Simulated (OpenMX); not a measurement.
# Cu2O (Cuprite) (Pn-3m) in OpenMX: equation of state, part 2 of 2

OpenMX 3.8.5.

## (7) Single point, PBE, 13.66 Å³/atom (volume scaled by 1.06)

The input, Cu2O.dat:

```
System.CurrrentDirectory             ./
System.Name                          Cu2O
DATA.PATH                            ./DFT_DATA13
level.of.stdout                      1
level.of.fileout                     0
Species.Number                       2
<Definition.of.Atomic.Species
  Cu  Cu6.0H-s3p2d2          Cu_PBE13H
  O   O6.0-s2p2d1            O_PBE13
Definition.of.Atomic.Species>

Atoms.Number                         6
Atoms.SpeciesAndCoordinates.Unit     FRAC
<Atoms.SpeciesAndCoordinates
    1  Cu    0.7500000000    0.2500000000    0.7500000000   9.500  9.500
    2  Cu    0.7500000000    0.7500000000    0.2500000000   9.500  9.500
    3  Cu    0.2500000000    0.7500000000    0.7500000000   9.500  9.500
    4  Cu    0.2500000000    0.2500000000    0.2500000000   9.500  9.500
    5  O     0.5000000000    0.5000000000    0.5000000000   3.000  3.000
    6  O     0.0000000000    0.0000000000    0.0000000000   3.000  3.000
Atoms.SpeciesAndCoordinates>

Atoms.UnitVectors.Unit               Ang
<Atoms.UnitVectors
     4.3435506235    0.0000000000    0.0000000000
     0.0000000000    4.3435506235    0.0000000000
     0.0000000000    0.0000000000    4.3435506235
Atoms.UnitVectors>

scf.XcType                           GGA-PBE
scf.SpinPolarization                 off
scf.ElectronicTemperature            580.226
scf.maxIter                          100
scf.EigenvalueSolver                 band
scf.Kgrid                            7 7 7
scf.Mixing.Type                      rmm-diisk
scf.Init.Mixing.Weight               0.05
scf.Min.Mixing.Weight                0.001
scf.Max.Mixing.Weight                0.3
scf.Mixing.History                   25
scf.Mixing.StartPulay                8
scf.criterion                        1.0e-8
MD.Type                              nomd
scf.Ngrid                            56 56 56
scf.energycutoff                     500.0
```

Potentials or basis: OpenMX 2013 PBE set, Cu6.0H-s3p2d2, O6.0-s2p2d1, fixed grid of 56 × 56 × 56 points.

Started as:

```console
$ openmx Cu2O.dat -nt 1 > Cu2O.std
```

Cu2O.out:

```text
Required cutoff energy (Ryd) for 3D-grids = 459.3972
      Used cutoff energy (Ryd) for 3D-grids = 459.3972, 459.3972, 459.3972
  Num. of grids of a-, b-, and c-axes = 56, 56, 56

  Num.Grid1.    56
  Num.Grid2.    56
  Num.Grid3.    56

  Cell_Volume =    553.007689160097 (Bohr^3)
  GridVol     =      0.003148959600 (Bohr^3)
  Cell vectors (bohr) of the grid cell (gtv)
    gtv_a =  0.146573580285,  0.000000000000,  0.000000000000
    gtv_b =  0.000000000000,  0.146573580285,  0.000000000000
    gtv_c =  0.000000000000,  0.000000000000,  0.146573580285
    |gtv_a| =  0.146573580285
    |gtv_b| =  0.146573580285
    |gtv_c| =  0.146573580285

***********************************************************

***********************************************************
                  SCF history at MD= 1
***********************************************************

   SCF=   1  NormRD=  1.000000000000  Uele= -124.819339319508
   SCF=   2  NormRD=  3.465443050340  Uele= -124.045638813140
   SCF=   3  NormRD=  3.434174753258  Uele= -123.998144413399
   SCF=   4  NormRD=  2.023987225596  Uele= -121.400680808733
   SCF=   5  NormRD=  1.472516132689  Uele= -120.116857430330
   SCF=   6  NormRD=  1.039013577474  Uele= -119.960159456245
   SCF=   7  NormRD=  0.727768685954  Uele= -119.878667747063
   SCF=   8  NormRD=  0.508742856499  Uele= -119.826192981718
   SCF=   9  NormRD=  0.007282684880  Uele= -119.701304056321
   SCF=  10  NormRD=  0.007773622668  Uele= -119.707553829862
   SCF=  11  NormRD=  0.000309995485  Uele= -119.702231360948
   SCF=  12  NormRD=  0.000326859754  Uele= -119.702946647637
   SCF=  13  NormRD=  0.000056919391  Uele= -119.702620462201
   SCF=  14  NormRD=  0.000003812114  Uele= -119.702584057338
   SCF=  15  NormRD=  0.000005203517  Uele= -119.702583060361
   SCF=  16  NormRD=  0.000000189563  Uele= -119.702582447593
   SCF=  17  NormRD=  0.000000009986  Uele= -119.702582330269
   SCF=  18  NormRD=  0.000000000916  Uele= -119.702582320312

***********************************************************
        Total energy (Hartree) at MD = 1
***********************************************************

  Uele.       -119.702582320312

  Ukin.        481.476987901657
  UH0.       -6615.590071718327
  UH1.           0.061070946845
  Una.        -493.813205399028
  Unl.          -2.470947250234
  Uxc0.        -47.143723739348
  Uxc1.        -47.143723739348
  Ucore.      5901.261751372278
  Uhub.          0.000000000000
  Ucs.           0.000000000000
  Uzs.           0.000000000000
  Uzo.           0.000000000000
  Uef.           0.000000000000
  UvdW           0.000000000000
  Utot.       -823.361861625505

  Note:
[... 19 lines left out ...]
  (see also PRB 72, 045121(2005) for the energy contributions)

  Chemical potential (Hartree)      -0.189747897216

***********************************************************
           Eigenvalues (Hartree) of SCF KS-eq.
***********************************************************

   Chemical Potential (Hatree) =  -0.18974789721597
   Number of States            =  88.00000000000006
   Eigenvalues
              Up-spin           Down-spin

   kloop=0
   k1=  -0.42857 k2=  -0.42857 k3=  -0.42857

    1   -4.31163819549986  -4.31163819549986
    2   -4.31163819438956  -4.31163819438956
    3   -4.31163790498363  -4.31163790498363
    4   -4.31157849726903  -4.31157849726903
    5   -2.75305853669147  -2.75305853669147
    6   -2.75277269707620  -2.75277269707620
[... 42 lines left out ...]
   49   -0.02376408268054  -0.02376408268054
   50   -0.02376393515185  -0.02376393515185
   [... 52 higher levels ...]

   kloop=1
   k1=  -0.42857 k2=  -0.42857 k3=  -0.28571

    1   -4.31163895107820  -4.31163895107820
    2   -4.31163852585278  -4.31163852585278
    3   -4.31163115819717  -4.31163115819717
    4   -4.31158392180215  -4.31158392180215
    5   -2.75303221374099  -2.75303221374099
    6   -2.75280430701298  -2.75280430701298
[... 42 lines left out ...]
   49   -0.01762243803089  -0.01762243803089
   50   -0.01353278914801  -0.01353278914801
   [... 52 higher levels ...]

   [... 169 further k-points ...]

   kloop=171
   k1=   0.00000 k2=  -0.00000 k3=   0.00000

    1   -4.31163025695162  -4.31163025695162
    2   -4.31163025621156  -4.31163025621156
    3   -4.31163025517786  -4.31163025517786
    4   -4.31161828015300  -4.31161828015300
    5   -2.75305786897404  -2.75305786897404
    6   -2.75275900919405  -2.75275900919405
[... 42 lines left out ...]
   49    0.08490020629117   0.08490020629117
   50    0.08490020851703   0.08490020851703
   [... 52 higher levels ...]

***********************************************************
                   Mulliken populations
***********************************************************

  Total spin moment (muB)   0.000000000

                    Up spin      Down spin     Sum           Diff
      1   Cu      9.391938948  9.391938948  18.783877895   0.000000000
      2   Cu      9.391938960  9.391938960  18.783877920   0.000000000
      3   Cu      9.391938947  9.391938947  18.783877894   0.000000000
      4   Cu      9.391938960  9.391938960  18.783877920   0.000000000
      5    O      3.216122093  3.216122093   6.432244186   0.000000000
      6    O      3.216122093  3.216122093   6.432244186   0.000000000

 Sum of MulP: up   =    44.00000 down          =    44.00000
              total=    88.00000 ideal(neutral)=    88.00000

  Decomposed Mulliken populations

    1   Cu          Up spin      Down spin     Sum           Diff
            multiple
  s           0    1.000236389  1.000236389   2.000472779   0.000000000
   sum over m      1.000236389  1.000236389   2.000472779   0.000000000
  s           1    0.283077405  0.283077405   0.566154809   0.000000000
   sum over m      0.283077405  0.283077405   0.566154809   0.000000000
  s           2   -0.001992691 -0.001992691  -0.003985381   0.000000000
   sum over m     -0.001992691 -0.001992691  -0.003985381   0.000000000
   sum over m+mul  1.281321103  1.281321103   2.562642207   0.000000000
  px          0    0.998694736  0.998694736   1.997389472   0.000000000
  py          0    0.998694737  0.998694737   1.997389474   0.000000000
  pz          0    0.998694737  0.998694737   1.997389474   0.000000000
   sum over m      2.996084210  2.996084210   5.992168420   0.000000000
  px          1    0.100027459  0.100027459   0.200054918   0.000000000
  py          1    0.100027612  0.100027612   0.200055225   0.000000000
  pz          1    0.100027582  0.100027582   0.200055164   0.000000000
   sum over m      0.300082653  0.300082653   0.600165306   0.000000000
   sum over m+mul  3.296166863  3.296166863   6.592333725   0.000000000
  d3z^2-r^2   0    0.981677802  0.981677802   1.963355604   0.000000000
  dx^2-y^2    0    0.981677779  0.981677779   1.963355557   0.000000000
  dxy         0    0.929618626  0.929618626   1.859237252   0.000000000
  dxz         0    0.929618599  0.929618599   1.859237197   0.000000000
  dyz         0    0.929618650  0.929618650   1.859237301   0.000000000
   sum over m      4.752211455  4.752211455   9.504422910   0.000000000
  d3z^2-r^2   1    0.011138109  0.011138109   0.022276217   0.000000000
  dx^2-y^2    1    0.011138067  0.011138067   0.022276133   0.000000000
  dxy         1    0.013321101  0.013321101   0.026642202   0.000000000
  dxz         1    0.013321117  0.013321117   0.026642233   0.000000000
  dyz         1    0.013321134  0.013321134   0.026642267   0.000000000
   sum over m      0.062239526  0.062239526   0.124479052   0.000000000
   sum over m+mul  4.814450981  4.814450981   9.628901963   0.000000000
[... 121 lines left out ...]
    6    O          Up spin      Down spin     Sum           Diff
            multiple
  s           0    0.871202371  0.871202371   1.742404742   0.000000000
   sum over m      0.871202371  0.871202371   1.742404742   0.000000000
  s           1   -0.002820355 -0.002820355  -0.005640711   0.000000000
   sum over m     -0.002820355 -0.002820355  -0.005640711   0.000000000
   sum over m+mul  0.868382015  0.868382015   1.736764031   0.000000000
  px          0    0.783112865  0.783112865   1.566225731   0.000000000
  py          0    0.783112607  0.783112607   1.566225213   0.000000000
  pz          0    0.783112657  0.783112657   1.566225314   0.000000000
   sum over m      2.349338129  2.349338129   4.698676259   0.000000000
  px          1   -0.005138811 -0.005138811  -0.010277622   0.000000000
  py          1   -0.005138820 -0.005138820  -0.010277640   0.000000000
  pz          1   -0.005138818 -0.005138818  -0.010277635   0.000000000
   sum over m     -0.015416449 -0.015416449  -0.030832897   0.000000000
   sum over m+mul  2.333921681  2.333921681   4.667843362   0.000000000
  d3z^2-r^2   0    0.002634464  0.002634464   0.005268927   0.000000000
  dx^2-y^2    0    0.002634463  0.002634463   0.005268925   0.000000000
  dxy         0    0.002849823  0.002849823   0.005699647   0.000000000
  dxz         0    0.002849824  0.002849824   0.005699647   0.000000000
  dyz         0    0.002849823  0.002849823   0.005699647   0.000000000
   sum over m      0.013818397  0.013818397   0.027636793   0.000000000
   sum over m+mul  0.013818397  0.013818397   0.027636793   0.000000000

***********************************************************
       xyz-coordinates (Ang) and forces (Hartree/Bohr)
***********************************************************

<coordinates.forces
  6
    1    Cu     3.25766   1.08589   3.25766  -0.000000000031 -0.000000000041  0.000000000041
    2    Cu     3.25766   3.25766   1.08589  -0.000000000032  0.000000000041 -0.000000000041
    3    Cu     1.08589   3.25766   3.25766  -0.000000000031 -0.000000000042 -0.000000000042
    4    Cu     1.08589   1.08589   1.08589  -0.000000000031  0.000000000041  0.000000000041
    5     O     2.17178   2.17178   2.17178  -0.000000000035  0.000000000077 -0.000000000637
    6     O     0.00000   0.00000   0.00000   0.000000000167 -0.000000000077  0.000000000637
coordinates.forces>

***********************************************************
       Fractional coordinates of the final structure
***********************************************************

     1     Cu     0.75000000000000   0.25000000000000   0.75000000000000
     2     Cu     0.75000000000000   0.75000000000000   0.25000000000000
     3     Cu     0.25000000000000   0.75000000000000   0.75000000000000
     4     Cu     0.25000000000000   0.25000000000000   0.25000000000000
     5      O     0.50000000000000   0.50000000000000   0.50000000000000
     6      O     0.00000000000000   0.00000000000000   0.00000000000000
```

Hardware: 1 thread of Arm Neoverse V2, shared host.

What came out:

```
Free energy            : -22404.8178 eV
Band gap on the k mesh : 0.42 eV, direct
Mulliken charges       : Cu +0.22; O -0.43 e
```

Caveat: Mulliken charges move with the basis; an odd mesh through Γ misses points on the zone boundary, where band edges often lie; the basis of atomic orbitals isn't converged, which shifts pressures, moduli and gaps.

## (8) Equation of state, PBE

Potentials or basis: OpenMX 2013 PBE set, Cu6.0H-s3p2d2, O6.0-s2p2d1, fixed grid of 56 × 56 × 56 points.

No new run: the results of the series are fitted here.

Results:

| Quantity | Value |
| --- | --- |
| Equilibrium volume | 13.58 Å³/atom |
| Bulk modulus | 103 GPa |
| Pressure derivative of the bulk modulus | 4.4 (rough: it moves with the points fitted) |

Energy against volume, from the lowest point:
```tsv
volume (Å³/atom)	energy (meV/atom)
12.112	63.21
12.369	41.21
12.627	24.74
12.885	12.80
13.142	4.66
13.400	0.64
13.658	0.00
```

Caveat: volumes in these bases differ from converged ones by about 1 %, for some elements by several; the basis of atomic orbitals isn't converged, which shifts pressures, moduli and gaps; the run has no spin polarisation. PBE usually gives volumes a little too large and moduli too small.

## (9) How close it comes

Step 8. Measured bulk modulus of Cu2O: 112 GPa (quoted in “Phonons, Nature of Bonding and Their Relation to Anomalous Thermal Expansion Behavior of M2O (M=Au, Ag, Cu)”, 2013, arxiv:1311.4701). This calculation gives 103 GPa (-7.6 %). The fit is for a static lattice scaled at fixed shape and fixed fractional positions.
